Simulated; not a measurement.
## Pd₂B: pressure against volume

Pd₂B, Pnnm, a = 4.701 Å, b = 5.081 Å, c = 3.117 Å. The structure is a COD entry; whether it is the stable form wasn't checked. The program: PBEsol, PAW, 420 eV, Γ-centred 8×8×12 mesh on 6 atoms, Gaussian smearing 0.10 eV; no spin polarisation. Shape and atoms are relaxed at each volume; pressure is positive in compression.

| V (Å³/atom) | P (GPa) |
| --- | --- |
| 10.920 | ? |
| 11.292 | 23.84 |
| 11.664 | 14.42 |
| 12.037 | 6.55 |
| 12.409 | 0.00 |
| 12.781 | -5.43 |
| 13.154 | -9.86 |
| 13.650 | -14.47 |

Task: Take V0 = 12.409 Å³/atom, fit the third-order Birch–Murnaghan form to the other rows, and predict the missing pressure.

Result: With the Eulerian strain f = ½[(V0/V)^(2/3) − 1] and y = P/[3f(1 + 2f)^(5/2)], the form is the line y = B0 + 1.5 B0 (B0′ − 4) f. Rows (f, y): 0.03245, 209.3; 0.02107, 205.8; 0.01025, 202.5; -0.00975, 195.0; -0.01906, 190.0; -0.03078, 183.7. Means f = 0.0006967, y = 197.72; Σ(Δf)² = 0.003005, ΣΔfΔy = 1.200; the slope is their ratio. y = 197.4 + 399.4 f GPa, so B0 = 197.4 GPa and B0′ = 4 + 2 × (399.4)/(3 × 197.4) = 5.35. At V = 10.920, f = 0.04448, y = 215.17 and P = 35.53 GPa. The run gave 35.05 GPa, so the fit is 0.48 GPa too high, 0.97 % of the span of the series, against an rms of 0.07 GPa on the fitted rows. The row lies outside the fitted range. The points of y bend away from a line: a fourth-order term fitted to them gives P = 34.92 GPa at this row's volume (the line 35.53, the run 35.05).

Wall times with 6 atoms in the input, where recorded: PBEsol fixed-volume relaxation (7 runs), 98 s to 2.4 min each; PBEsol cell relaxation, 2.8 min. They ran on one thread of Arm Neoverse V1 or Arm Neoverse V2. The times give a sense of scale, and aren't a controlled comparison. The hosts were shared, so the times are rough. The program was a development build.
